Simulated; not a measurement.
A run of the program is set up as follows.

The input input.yaml:

```yaml
crystal:
  lattice:
    - [2.9864759274, 0.0, 0.0]
    - [-1.4932379637, 2.5863640209, 0.0]
    - [0.0, 0.0, 4.554018]
  atoms:
    - { symbol: Au, position: [0.3333333333, 0.6666666667, 0.5] }
    - { symbol: Ti, position: [0.0, 0.0, 0.0] }
hamiltonian:
  xc: pbe
  pseudopotentials: { kind: paw }
kpoints:
  mp_grid: { grid: [10, 10, 6] }
scf:
  occupations: { method: fermi_dirac, width: 0.05 }
output:
  forces: true
  stress: true
  eigenvalues: true
```

Potentials or basis: built-in PAW.

Command:

```console
$ dft run input.yaml --threads 2 --pin off --max-ram 5120MiB --backend cpu --events-out ev --progress --plain --runs-dir out
```

Task: Estimate the pressure.

Result: -1.1 GPa.

Task: What does it give for the band gap on the k mesh?

Result: None (metal or under the smearing width).

Stress tensor (GPa, compression positive):
```
-1.04  0.00  0.00
 0.00 -1.04  0.00
 0.00  0.00 -1.34
```

The run has no spin-orbit coupling, so splittings on Au are missing.

Cost: the PBE single point behind this (2 atoms in its input) took 0.85 s on 2 threads of Intel Xeon 6975P-C (Granite Rapids), with a peak memory of 0.39 GiB. The host was shared, and the program was a development build.
